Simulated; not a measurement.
An input (plane waves, PAW) for ThGa2 that has something wrong with it:

```yaml
crystal:
  lattice:
    - [-2.1356996965, 2.1356996965, 7.3726415047]
    - [2.1356996965, -2.1356996965, 7.3726415047]
    - [2.1356996965, 2.1356996965, -7.3726415047]
  atoms:
    - { symbol: Th, position: [0.0, 0.0, 0.0] }
    - { symbol: Th, position: [0.75, 0.25, 0.5] }
    - { symbol: Ga, position: [0.4167308421, 0.4167308421, 0.0] }
    - { symbol: Ga, position: [0.1667308421, 0.6667308421, 0.5] }
    - { symbol: Ga, position: [0.3332691579, 0.8332691579, 0.5] }
    - { symbol: Ga, position: [0.5832691579, 0.5832691579, 0.0] }
basis:
  ecutwfc: 420
  ecutrho_ratio: 4
kpoints:
  mp_grid: { grid: [10, 10, 10] }
hamiltonian:
  xc: pbe
scf:
  occupation: { method: gaussian, width: 0.05 }
  max_iter: 75
output:
  forces: true
  stress: true
```

Launched as:
```sh
dft run input.yaml --threads 4 --pin off --max-ram 8192MiB --backend cpu --events-out ev --progress --plain --runs-dir out
```

What is wrong with it?

A misspelt key. Against the sound input: scf.occupations: "occupations" → "occupation" (the cap on iterations is only a precaution).

What the program printed:

```
Error: YAML parse error: error: line 21 column 3: unknown field `occupation`, expected one of max_iter, algorithm, n_extra_bands, self_checks, convergence, lower_state_search, omitted_lower_state_checks, lower_solution_reach, mixing, occupations, eigensolver, initial_density, exx
  --> <input>:21:3
   |
```

The input was refused before any iteration. Run time: 0.02 s on 4 threads of Arm Neoverse V1, on a shared host, peak memory 0.022 GiB. The run before the change (PBE, 420 eV, 10×10×10 mesh) gave:

```tsv
run	P (GPa)	gap on the mesh (eV)	cell moment (μB)	largest force component (eV/Å)
sound	0.0	metal	–	0.002
```

The chain of runs began from a cell as deposited in COD, expanded in volume.
